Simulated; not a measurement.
Geometry optimisation: input, command and trajectory.

```yaml
crystal:
  lattice:
    - [0.0, 5.1355, 5.1355]
    - [5.1355, 0.0, 5.1355]
    - [5.1355, 5.1355, 0.0]
  atoms:
    - { symbol: Cs, position: [0.25, 0.25, 0.25] }
    - { symbol: Cs, position: [0.75, 0.75, 0.75] }
    - { symbol: Ta, position: [0.0, 0.0, 0.0] }
    - { symbol: Cl, position: [0.7669, 0.2331, 0.2331] }
    - { symbol: Cl, position: [0.2331, 0.7669, 0.2331] }
    - { symbol: Cl, position: [0.2331, 0.7669, 0.7669] }
    - { symbol: Cl, position: [0.7669, 0.2331, 0.7669] }
    - { symbol: Cl, position: [0.2331, 0.2331, 0.7669] }
    - { symbol: Cl, position: [0.7669, 0.7669, 0.2331] }
basis:
  ecutwfc: 420
kpoints:
  mp_grid: { grid: [6, 6, 6] }
hamiltonian:
  xc: pbe
scf:
  occupations: { method: gaussian, width: 0.1 }
output:
  forces: true
  stress: true
  eigenvalues: true
  write_density: true
  write_potential: true
  elf: true
  volumetric_format: npy
relax:
  adjacent_minimum: "off"
  f_tol: 0.005
  max_steps: 80
  cell: { stress_tol: 0.05 }
```

```bash
dft run input.yaml --threads 2 --pin off --max-ram 5120MiB --backend cpu --events-out ev --progress --plain --runs-dir out
```

Method: DFT PBE, scalar-relativistic, plane waves, PAW.

Of 5 frames 5 are shown, positions in Å and forces in eV/Å; the SCF threshold varies from step to step. Steps run on the plane waves of an earlier cell, with a Pulay correction in the pressure. The basis is chosen afresh for the last frame, the zero of the energies, and at times for earlier ones too; energy and pressure step there, also at an unchanged geometry.

```xyz
9
Lattice="0.0000 5.1355 5.1355 5.1355 0.0000 5.1355 5.1355 5.1355 0.0000" Properties=species:S:1:pos:R:3:forces:R:3 pbc="T T T" step=1 free_energy_over_end_meV_per_atom=14.23 pressure_GPa=2.13
Cs    2.5678    2.5678    2.5678    0.0000    0.0000    0.0000
Cs    7.7032    7.7032    7.7032    0.0000    0.0000    0.0000
Ta    0.0000    0.0000    0.0000    0.0000    0.0000    0.0000
Cl    2.3942    5.1355    5.1355    0.3422    0.0000    0.0000
Cl    5.1355    2.3942    5.1355    0.0000    0.3422    0.0000
Cl    7.8768    5.1355    5.1355   -0.3422    0.0000    0.0000
Cl    5.1355    7.8768    5.1355    0.0000   -0.3422    0.0000
Cl    5.1355    5.1355    2.3942    0.0000    0.0000    0.3422
Cl    5.1355    5.1355    7.8768    0.0000    0.0000   -0.3422
9
Lattice="0.0000 5.2250 5.2250 5.2250 0.0000 5.2250 5.2250 5.2250 0.0000" Properties=species:S:1:pos:R:3:forces:R:3 pbc="T T T" step=2 free_energy_over_end_meV_per_atom=3.42 pressure_GPa=0.19
Cs    2.6125    2.6125    2.6125    0.0000    0.0000    0.0000
Cs    7.8374    7.8374    7.8374    0.0000    0.0000    0.0000
Ta    0.0000    0.0000    0.0000    0.0000    0.0000    0.0000
Cl    2.4316    5.2250    5.2250   -0.1418    0.0000    0.0000
Cl    5.2250    2.4316    5.2250    0.0000   -0.1418    0.0000
Cl    8.0184    5.2250    5.2250    0.1418    0.0000    0.0000
Cl    5.2250    8.0184    5.2250    0.0000    0.1418    0.0000
Cl    5.2250    5.2250    2.4316    0.0000    0.0000   -0.1418
Cl    5.2250    5.2250    8.0184    0.0000    0.0000    0.1418
9
Lattice="0.0000 5.3042 5.3042 5.3042 0.0000 5.3042 5.3042 5.3042 0.0000" Properties=species:S:1:pos:R:3:forces:R:3 pbc="T T T" step=3 free_energy_over_end_meV_per_atom=0.26 pressure_GPa=0.12
Cs    2.6521    2.6521    2.6521    0.0000    0.0000    0.0000
Cs    7.9563    7.9563    7.9563    0.0000    0.0000    0.0000
Ta    0.0000    0.0000    0.0000    0.0000    0.0000    0.0000
Cl    2.4223    5.3042    5.3042    0.0197    0.0000    0.0000
Cl    5.3042    2.4223    5.3042    0.0000    0.0197    0.0000
Cl    8.1861    5.3042    5.3042   -0.0197    0.0000    0.0000
Cl    5.3042    8.1861    5.3042    0.0000   -0.0197    0.0000
Cl    5.3042    5.3042    2.4223    0.0000    0.0000    0.0197
Cl    5.3042    5.3042    8.1861    0.0000    0.0000   -0.0197
9
Lattice="0.0000 5.3171 5.3171 5.3171 0.0000 5.3171 5.3171 5.3171 0.0000" Properties=species:S:1:pos:R:3:forces:R:3 pbc="T T T" step=4 free_energy_over_end_meV_per_atom=0.20 pressure_GPa=0.02
Cs    2.6585    2.6585    2.6585    0.0000    0.0000    0.0000
Cs    7.9756    7.9756    7.9756    0.0000    0.0000    0.0000
Ta    0.0000    0.0000    0.0000    0.0000    0.0000    0.0000
Cl    2.4239    5.3171    5.3171    0.0031    0.0000    0.0000
Cl    5.3171    2.4239    5.3171    0.0000    0.0031    0.0000
Cl    8.2102    5.3171    5.3171   -0.0031    0.0000    0.0000
Cl    5.3171    8.2102    5.3171    0.0000   -0.0031    0.0000
Cl    5.3171    5.3171    2.4239    0.0000    0.0000    0.0031
Cl    5.3171    5.3171    8.2102    0.0000    0.0000   -0.0031
9
Lattice="0.0000 5.3171 5.3171 5.3171 0.0000 5.3171 5.3171 5.3171 0.0000" Properties=species:S:1:pos:R:3:forces:R:3 pbc="T T T" step=5 free_energy_over_end_meV_per_atom=0.00 pressure_GPa=0.03
Cs    2.6585    2.6585    2.6585    0.0000    0.0000    0.0000
Cs    7.9756    7.9756    7.9756    0.0000    0.0000    0.0000
Ta    0.0000    0.0000    0.0000    0.0000    0.0000    0.0000
Cl    2.4239    5.3171    5.3171    0.0028    0.0000    0.0000
Cl    5.3171    2.4239    5.3171    0.0000    0.0028    0.0000
Cl    8.2102    5.3171    5.3171   -0.0028    0.0000    0.0000
Cl    5.3171    8.2102    5.3171    0.0000   -0.0028    0.0000
Cl    5.3171    5.3171    2.4239    0.0000    0.0000    0.0028
Cl    5.3171    5.3171    8.2102    0.0000    0.0000   -0.0028
```

Time: 48 s on 2 threads of Arm Neoverse V1 (shared host), peak memory 0.7 GiB.

Spin–orbit coupling is left out, which can shift energies with elements as heavy as these. Spin polarisation was left out, and a magnetic state may lie lower.